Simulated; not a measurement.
# TiOs (Pm-3m): equation of state

How stiff is TiOs in PBEsol, and what volume does it want? The cell is scaled to several volumes.

Program: an electronic-structure code. These are calculated values, not measurements. Logs are shortened: lines on timing, memory, paths and dates and some standing lists are left out, and cuts for length are marked.

## (1) Starting point

Symmetry: Pm-3m, No. 221, cubic system. Conventional cell: a = 3.080 Å, b = 3.080 Å, c = 3.080 Å, α = 90.00°, β = 90.00°, γ = 90.00°. Os (site symmetry m-3m) is surrounded by 8 Ti at 2.67 Å. Around Ti (site symmetry m-3m) lie 8 Os at 2.67 Å.

## (2) Single point, PBEsol, 13.73 Å³/atom (volume scaled by 0.94)

input.yaml reads:

```yaml
crystal:
  lattice:
    - [3.0171252148, 0.0, 0.0]
    - [0.0, 3.0171252148, 0.0]
    - [0.0, 0.0, 3.0171252148]
  atoms:
    - { symbol: Os, position: [0.0, 0.0, 0.0] }
    - { symbol: Ti, position: [0.5, 0.5, 0.5] }
hamiltonian:
  xc: pbesol
  pseudopotentials: { kind: paw }
kpoints:
  mp_grid: { grid: [9, 9, 9] }
scf:
  occupations: { method: fermi_dirac, width: 0.05 }
output:
  forces: true
  stress: true
  eigenvalues: true
```

Potentials or basis: built-in PAW.

On the command line:

```
> dft run input.yaml --threads 2 --pin off --max-ram 5632MiB --backend cpu --events-out ev --progress --plain --runs-dir out
```

Standard output:

```text
Warning: RAYON_NUM_THREADS=2 ignored (pool sized by the plan → 2); use --threads N
Engine: dft, x86_64-unknown-linux-gnu
Pseudopotentials: kind: paw
Pseudopotential: Os, paw, valence charge 16, recommended cutoff 420 eV (normal), Os.paw
Pseudopotential: Ti, paw, valence charge 12, recommended cutoff 420 eV (normal), Ti.paw
Functional definition: PBEsol
  exchange = pbesol_x
  correlation = pbesol_c
Crystal: 2 atoms, lattice volume = 27.465 Å³
Basis set: ecut = 420 eV, 515 PW (Γ), exchange–correlation on 48×48×48 points (8 copies of the dense FFT grid, shifted against one another)
Bands: 18, of which v1, the nominal top of the filled ones, is band 14 counted from 1 (13 counted from 0)
Symmetry: 48 space group operations
Space group: Pm-3m (ITA 221), of the structure as read, at distance tolerance 3.0e-5 Å
k-points: 35 of 729
Non-local potential: Os, projectors of the file, l = 0: 3, l = 1: 2, l = 2: 2, l = 3: 1
Non-local potential: Ti, projectors of the file, l = 0: 3, l = 1: 2, l = 2: 3, l = 3: 1
PAW form: soft (Blöchl's): semilocal exchange-correlation on the pseudo side does not see the compensation charge
PAW frozen core: Os, regenerated for the run's functional, and the local potential with it (the file was generated under x = pbe(κ = 0.804, μ = 0.2195149727645171), c = pbe(β = 0.06672455060314922))
PAW frozen core: Ti, regenerated for the run's functional, and the local potential with it (the file was generated under x = pbe(κ = 0.804, μ = 0.2195149727645171), c = pbe(β = 0.06672455060314922))
PAW one-centre angular grid: Os, 590 points (default); XC on 64 Gauss nodes
PAW one-centre angular grid: Ti, 590 points (default); XC on 64 Gauss nodes
Initial density: superposition of atomic densities (neutral atoms: chi_scale 0, normalization atom), corrected by the library's trained network
Initial wavefunctions: pseudopotential atomic-orbital guess
Functional: x = pbesol(κ = 0.804, μ = 0.12345679012345678), c = pbesol(β = 0.046)
SCF iter   1: F=—  HF=-13726.309436 eV  |F-HF|=—  |Δ(HF+E_count)|=         —  Δρ=6.67e-3  dr2=1.12e-2  ethr=1.77e-3  ⟨swp⟩=4.0  Hψ=2528  notcnv=0
preconditioner: auto → none  [metal: Δε(μ)=0.122 eV  Ē_g=5.331 eV  σ=0.050 eV  W_gap=0.49  n_scr=6 (ndim 8)  ℏωp=24.5 eV  f_vac=0.000  D(μ)=0.60/eV (n_scr^D=0)  sad-step TF]
SCF iter   2: F=—  HF=-13726.308212 eV  |F-HF|=—  |Δ(HF+E_count)|=   1.22e-3  Δρ=3.67e-3  dr2=3.95e-3  ethr=4.00e-5  ⟨swp⟩=2.0  Hψ=1041  notcnv=0
SCF iter   3: F=—  HF=-13726.307636 eV  |F-HF|=—  |Δ(HF+E_count)|=   5.77e-4  Δρ=3.49e-4  dr2=2.89e-5  ethr=1.41e-5  ⟨swp⟩=2.0  Hψ=887  notcnv=0
SCF iter   4: F=—  HF=-13726.307623 eV  |F-HF|=—  |Δ(HF+E_count)|=   1.25e-5  Δρ=9.50e-5  dr2=1.77e-6  ethr=1.03e-7  ⟨swp⟩=2.0  Hψ=1087  notcnv=0
SCF iter   5: F=—  HF=-13726.307623 eV  |F-HF|=—  |Δ(HF+E_count)|=   3.05e-7  Δρ=2.37e-5  dr2=1.05e-7  ethr=6.33e-9  ⟨swp⟩=2.1  Hψ=952  notcnv=0
SCF iter   6: F=-13726.307623 eV  HF=-13726.307623 eV  |F-HF|=7.17e-10  |Δ(HF+E_count)|=   1.42e-9  Δρ=2.91e-6  dr2=1.68e-9  ethr=3.57e-10  ⟨swp⟩=4.8  Hψ=2397  notcnv=0
SCF 1 converged in 6 iterations: F = -13726.307623 eV  dr2 = 1.68e-9
SCF converged after 6 iterations
Free energy (F): -13726.307623 eV
Harris-Foulkes:  -13726.307623 eV  (|F-HF|=7.17e-10)
Internal energy: -13726.302992 eV  (E = F + TS)
E sigma→0 (E₀):  -13726.305307 eV
Entropy (-TS):   -0.004631 eV (-2.316 meV/atom)
Fermi energy:    21.697627 eV
--- Per-component energies (eV) ---
  E_band       = -187.345109
  E_kinetic    = 841.007171
  E_local      = -1487.198550  (includes V_loc(G=0)·N_el)
  E_nonlocal   = 9.275201
  E_hartree    = 620.629516
  E_xc         = -364.810772
  E_vxc        = -409.095563  (∫ρ·V_xc dr)
  E_paw        = -9902.463177  (= ΣΔE_a)
  E_vpaw       = -382.590602  (= ΣTr[D̂ρ^β])
  E_aug_tail   = 0.000040  (compensation charges beyond the density's cutoff)
  E_ewald      = -3443.129737
  E_core_change = 0.387317  (= ΣΔE_core)
  E_smearing   = -0.004631  (= −TS)
  E_closure    = -0.000000  (closes the sum)
  Σ components = -13726.307623   (vs F -13726.307623, Δ=0.00e0)
--- Forces (eV/Å), atoms counted from 1 ---
  atom   1  Os    -0.00000000     0.00000000     0.00000000
  atom   2  Ti     0.00000000     0.00000000     0.00000000
  max |Σ_I F_I| component: 8.28e-30 eV/Å
--- Stress (GPa, compression-positive) ---
       12.935615      -0.000000       0.000000
       -0.000000      12.935615       0.000000
        0.000000       0.000000      12.935615
  P = ⅓ Tr σ = 12.9356 GPa (129.356 kbar)
--- Band table (eV; the first three rows and the last of 35) ---
  k-point 0: bands = ["-64.2477", "-34.8676", "-23.6271", "-23.6271", "-23.6271", "-11.1153", "-11.1153", "-11.1153", "12.8675", "15.9350", "15.9350", "20.2732", "20.2732", "20.2732", "23.6941", "23.6941", "25.7395", "25.7395"]
  k-point 1: bands = ["-64.2468", "-34.8653", "-23.6474", "-23.6243", "-23.6243", "-11.1547", "-11.1161", "-11.1161", "13.1551", "16.0714", "16.1637", "20.2209", "20.2209", "20.3807", "23.3867", "23.8015", "25.1209", "25.1209"]
  k-point 2: bands = ["-64.2445", "-34.8592", "-23.6985", "-23.6172", "-23.6172", "-11.2533", "-11.1183", "-11.1183", "13.9478", "16.4640", "16.7804", "20.1049", "20.1049", "20.6881", "22.5824", "23.9853", "23.9853", "24.0657"]
  k-point 34: bands = ["-64.2254", "-34.7840", "-23.7758", "-23.7744", "-23.7744", "-11.3698", "-11.3698", "-11.3641", "17.6707", "17.8404", "17.8404", "19.8569", "19.9527", "19.9527", "23.2525", "23.2525", "24.9182", "24.9182"]
```

Wall time 0.76 s (2 threads of Intel Xeon Platinum 8375C at 2.90GHz (Ice Lake), shared host); peak memory 0.37 GiB.

Results:

```
Free energy            : -13726.3076 eV
Pressure               : 12.9 GPa
Band gap on the k mesh : none (metal or under the smearing width)
```

Caveat: the PAW data sets come from PBE, with cores solved anew for the run's functional, which leaves a small shift of forces and pressure.

## (3) Single point, PBEsol, 14.02 Å³/atom (volume scaled by 0.96)

Edit input.yaml of step 2 so:

```diff
@@ -2,5 +2,5 @@
   lattice:
-    - [3.0171252148, 0.0, 0.0]
-    - [0.0, 3.0171252148, 0.0]
-    - [0.0, 0.0, 3.0171252148]
+    - [3.0383732756, 0.0, 0.0]
+    - [0.0, 3.0383732756, 0.0]
+    - [0.0, 0.0, 3.0383732756]
   atoms:
@@ -19 +19,5 @@
   eigenvalues: true
+  write_density: true
+  write_potential: true
+  elf: true
+  volumetric_format: npy
```

Potentials or basis: built-in PAW.

On the command line:

```
> dft run input.yaml --threads 2 --pin off --max-ram 5632MiB --backend cpu --events-out ev --progress --plain --runs-dir out
```

Wall time 0.94 s (2 threads of Intel Xeon Platinum 8375C at 2.90GHz (Ice Lake), shared host); peak memory 0.38 GiB.

Results (log left out):

```
Free energy            : -13726.3428 eV
Pressure               : 6.5 GPa
Band gap on the k mesh : none (metal or under the smearing width)
```

Caveat: the PAW data sets come from PBE, with cores solved anew for the run's functional, which leaves a small shift of forces and pressure.

## (4) Single point, PBEsol, 14.32 Å³/atom (volume scaled by 0.98)

Edit input.yaml of step 3 so:

```diff
@@ -2,5 +2,5 @@
   lattice:
-    - [3.0383732756, 0.0, 0.0]
-    - [0.0, 3.0383732756, 0.0]
-    - [0.0, 0.0, 3.0383732756]
+    - [3.0593282362, 0.0, 0.0]
+    - [0.0, 3.0593282362, 0.0]
+    - [0.0, 0.0, 3.0593282362]
   atoms:
```

On the command line:

```
> dft run input.yaml --threads 2 --pin off --max-ram 5632MiB --backend cpu --events-out ev --progress --plain --runs-dir out
```

Run time: 0.95 s. Hardware: 2 threads of Intel Xeon Platinum 8375C at 2.90GHz (Ice Lake), shared host; peak memory 0.36 GiB.

The run converged. Its results:

* Free energy: -13726.3557 eV
* Pressure: 0.7 GPa
* Band gap on the k mesh: none (metal or under the smearing width)

Caveat: the PAW data sets come from PBE, with cores solved anew for the run's functional, which leaves a small shift of forces and pressure.

## (5) Single point, PBEsol, 14.61 Å³/atom

input.yaml reads:

```yaml
crystal:
  lattice:
    - [3.08, 0.0, 0.0]
    - [0.0, 3.08, 0.0]
    - [0.0, 0.0, 3.08]
  atoms:
    - { symbol: Os, position: [0.0, 0.0, 0.0] }
    - { symbol: Ti, position: [0.5, 0.5, 0.5] }
hamiltonian:
  xc: pbesol
  pseudopotentials: { kind: paw }
kpoints:
  mp_grid: { grid: [9, 9, 9] }
scf:
  occupations: { method: fermi_dirac, width: 0.05 }
output:
  forces: true
  stress: true
  eigenvalues: true
```

Potentials or basis: built-in PAW.

On the command line:

```
> dft run input.yaml --threads 2 --pin off --max-ram 5632MiB --backend cpu --events-out ev --progress --plain --runs-dir out
```

Standard output:

```text
Warning: RAYON_NUM_THREADS=2 ignored (pool sized by the plan → 2); use --threads N
[... 7 set-up lines as earlier in the session ...]
Crystal: 2 atoms, lattice volume = 29.218 Å³
Basis set: ecut = 420 eV, 587 PW (Γ), exchange–correlation on 48×48×48 points (8 copies of the dense FFT grid, shifted against one another)
Bands: 18, of which v1, the nominal top of the filled ones, is band 14 counted from 1 (13 counted from 0)
[... 1 set-up line as earlier in the session ...]
Space group: Pm-3m (ITA 221), of the structure as read, at distance tolerance 3.1e-5 Å
k-points: 35 of 729
[... 10 set-up lines as earlier in the session ...]
SCF iter   1: F=—  HF=-13726.350777 eV  |F-HF|=—  |Δ(HF+E_count)|=         —  Δρ=7.15e-3  dr2=1.68e-2  ethr=1.77e-3  ⟨swp⟩=4.0  Hψ=2517  notcnv=0
preconditioner: auto → none  [metal: Δε(μ)=0.042 eV  Ē_g=4.978 eV  σ=0.050 eV  W_gap=0.21  n_scr=6 (ndim 8)  ℏωp=23.8 eV  f_vac=0.000  D(μ)=0.82/eV (n_scr^D=6)  sad-step TF]
SCF iter   2: F=—  HF=-13726.349589 eV  |F-HF|=—  |Δ(HF+E_count)|=   1.19e-3  Δρ=4.28e-3  dr2=7.01e-3  ethr=5.99e-5  ⟨swp⟩=2.0  Hψ=1039  notcnv=0
SCF iter   3: F=—  HF=-13726.348781 eV  |F-HF|=—  |Δ(HF+E_count)|=   8.09e-4  Δρ=4.76e-4  dr2=6.15e-5  ethr=2.50e-5  ⟨swp⟩=2.0  Hψ=872  notcnv=0
SCF iter   4: F=—  HF=-13726.348768 eV  |F-HF|=—  |Δ(HF+E_count)|=   1.26e-5  Δρ=1.21e-4  dr2=2.91e-6  ethr=2.20e-7  ⟨swp⟩=2.1  Hψ=1086  notcnv=0
SCF iter   5: F=—  HF=-13726.348768 eV  |F-HF|=—  |Δ(HF+E_count)|=   4.05e-7  Δρ=2.67e-5  dr2=1.18e-7  ethr=1.04e-8  ⟨swp⟩=2.0  Hψ=946  notcnv=0
SCF iter   6: F=-13726.348768 eV  HF=-13726.348768 eV  |F-HF|=3.95e-10  |Δ(HF+E_count)|=   1.58e-8  Δρ=3.01e-6  dr2=1.76e-9  ethr=3.57e-10  ⟨swp⟩=4.6  Hψ=2386  notcnv=0
SCF 1 converged in 6 iterations: F = -13726.348768 eV  dr2 = 1.76e-9
SCF converged after 6 iterations
Free energy (F): -13726.348768 eV
Harris-Foulkes:  -13726.348768 eV  (|F-HF|=3.95e-10)
Internal energy: -13726.342640 eV  (E = F + TS)
E sigma→0 (E₀):  -13726.345704 eV
Entropy (-TS):   -0.006128 eV (-3.064 meV/atom)
Fermi energy:    20.136136 eV
--- Per-component energies (eV) ---
  E_band       = -227.893870
  E_kinetic    = 836.130288
  E_local      = -1583.254106  (includes V_loc(G=0)·N_el)
  E_nonlocal   = 8.520960
  E_hartree    = 649.497919
  E_xc         = -363.119519
  E_vxc        = -406.847756  (∫ρ·V_xc dr)
  E_paw        = -9901.663466  (= ΣΔE_a)
  E_vpaw       = -381.437131  (= ΣTr[D̂ρ^β])
  E_aug_tail   = 0.000028  (compensation charges beyond the density's cutoff)
  E_ewald      = -3372.842061
  E_core_change = 0.387317  (= ΣΔE_core)
  E_smearing   = -0.006128  (= −TS)
  E_closure    = 0.000000  (closes the sum)
  Σ components = -13726.348768   (vs F -13726.348768, Δ=0.00e0)
--- Forces (eV/Å), atoms counted from 1 ---
  atom   1  Os    -0.00000000    -0.00000000    -0.00000000
  atom   2  Ti     0.00000000     0.00000000    -0.00000000
  max |Σ_I F_I| component: 7.49e-30 eV/Å
--- Stress (GPa, compression-positive) ---
       -4.444547       0.000000       0.000000
        0.000000      -4.444547       0.000000
        0.000000       0.000000      -4.444547
  P = ⅓ Tr σ = -4.4445 GPa (-44.445 kbar)
--- Band table (eV; the first three rows and the last of 35) ---
  k-point 0: bands = ["-65.7277", "-36.5258", "-25.0902", "-25.0902", "-25.0902", "-12.7773", "-12.7773", "-12.7773", "11.6495", "14.8968", "14.8968", "18.8650", "18.8650", "18.8650", "22.0453", "22.0453", "23.8927", "23.8927"]
  k-point 1: bands = ["-65.7270", "-36.5238", "-25.1065", "-25.0881", "-25.0881", "-12.8081", "-12.7776", "-12.7776", "11.9184", "15.0245", "15.0996", "18.8160", "18.8160", "18.9641", "21.7736", "22.1403", "23.3359", "23.3359"]
  k-point 2: bands = ["-65.7253", "-36.5189", "-25.1474", "-25.0827", "-25.0827", "-12.8853", "-12.7784", "-12.7784", "12.6657", "15.3913", "15.6387", "18.7054", "18.7054", "19.2470", "21.0569", "22.3030", "22.3030", "22.3700"]
  k-point 34: bands = ["-65.7116", "-36.4624", "-25.2077", "-25.2067", "-25.2067", "-12.9764", "-12.9764", "-12.9726", "16.3940", "16.5467", "16.5467", "18.4360", "18.5483", "18.5483", "21.5725", "21.5725", "23.1602", "23.1602"]
```

Wall time 0.78 s (2 threads of Intel Xeon Platinum 8375C at 2.90GHz (Ice Lake), shared host); peak memory 0.37 GiB.

Results:

```
Free energy            : -13726.3488 eV
Pressure               : -4.4 GPa
Band gap on the k mesh : none (metal or under the smearing width)
```

Caveat: the PAW data sets come from PBE, with cores solved anew for the run's functional, which leaves a small shift of forces and pressure.

## (6) Single point, PBEsol, 14.90 Å³/atom (volume scaled by 1.02)

Edit input.yaml of step 5 so:

```diff
@@ -2,5 +2,5 @@
   lattice:
-    - [3.08, 0.0, 0.0]
-    - [0.0, 3.08, 0.0]
-    - [0.0, 0.0, 3.08]
+    - [3.1003979454, 0.0, 0.0]
+    - [0.0, 3.1003979454, 0.0]
+    - [0.0, 0.0, 3.1003979454]
   atoms:
```

Potentials or basis: built-in PAW.

On the command line:

```
> dft run input.yaml --threads 2 --pin off --max-ram 5632MiB --backend cpu --events-out ev --progress --plain --runs-dir out
```

Run time: 0.88 s. Hardware: 2 threads of Intel Xeon Platinum 8375C at 2.90GHz (Ice Lake), shared host; peak memory 0.36 GiB.

It converged, with:

- Free energy: -13726.3240 eV
- Pressure: -9.1 GPa
- Band gap on the k mesh: none (metal or under the smearing width)

Caveat: the PAW data sets come from PBE, with cores solved anew for the run's functional, which leaves a small shift of forces and pressure.

## (7) Single point, PBEsol, 15.19 Å³/atom (volume scaled by 1.04)

Edit input.yaml of step 6 so:

```diff
@@ -2,5 +2,5 @@
   lattice:
-    - [3.1003979454, 0.0, 0.0]
-    - [0.0, 3.1003979454, 0.0]
-    - [0.0, 0.0, 3.1003979454]
+    - [3.1205309638, 0.0, 0.0]
+    - [0.0, 3.1205309638, 0.0]
+    - [0.0, 0.0, 3.1205309638]
   atoms:
@@ -19 +19,5 @@
   eigenvalues: true
+  write_density: true
+  write_potential: true
+  elf: true
+  volumetric_format: npy
```

On the command line:

```
> dft run input.yaml --threads 2 --pin off --max-ram 5632MiB --backend cpu --events-out ev --progress --plain --runs-dir out
```

It took 1.1 s on 2 threads of Intel Xeon Platinum 8375C at 2.90GHz (Ice Lake), shared host; peak memory 0.38 GiB.

It converged, with:

```
Free energy            : -13726.2831 eV
Pressure               : -13.3 GPa
Band gap on the k mesh : none (metal or under the smearing width)
```

Caveat: the PAW data sets come from PBE, with cores solved anew for the run's functional, which leaves a small shift of forces and pressure.

## (8) Single point, PBEsol, 15.49 Å³/atom (volume scaled by 1.06)

input.yaml reads:

```yaml
crystal:
  lattice:
    - [3.1404074931, 0.0, 0.0]
    - [0.0, 3.1404074931, 0.0]
    - [0.0, 0.0, 3.1404074931]
  atoms:
    - { symbol: Os, position: [0.0, 0.0, 0.0] }
    - { symbol: Ti, position: [0.5, 0.5, 0.5] }
hamiltonian:
  xc: pbesol
  pseudopotentials: { kind: paw }
kpoints:
  mp_grid: { grid: [9, 9, 9] }
scf:
  occupations: { method: fermi_dirac, width: 0.05 }
output:
  forces: true
  stress: true
  eigenvalues: true
```

On the command line:

```
> dft run input.yaml --threads 2 --pin off --max-ram 5632MiB --backend cpu --events-out ev --progress --plain --runs-dir out
```

It took 0.77 s on 2 threads of Intel Xeon Platinum 8375C at 2.90GHz (Ice Lake), shared host; peak memory 0.36 GiB.

It converged, with:

```yaml
Free_energy: -13726.2278 eV
Pressure: -17.0 GPa
Band_gap_on_the_k_mesh: none (metal or under the smearing width)
```

Caveat: the PAW data sets come from PBE, with cores solved anew for the run's functional, which leaves a small shift of forces and pressure.

## (9) Equation of state, PBEsol

Potentials or basis: built-in PAW.

This step only gathers the single runs of the series.

Results:

| Item | Value |
| --- | --- |
| Equilibrium volume | 14.36 Å³/atom |
| Bulk modulus | 264 GPa |
| Pressure derivative of the bulk modulus | 4.3 |

Energy against volume, from the lowest point:
| volume (Å³/atom) | energy (meV/atom) |
| --- | --- |
| 13.733 | 24.05 |
| 14.025 | 6.46 |
| 14.317 | 0.00 |
| 14.609 | 3.48 |
| 14.901 | 15.89 |
| 15.193 | 36.32 |
| 15.486 | 63.97 |

The run has no spin-orbit coupling, so splittings on Os are missing.
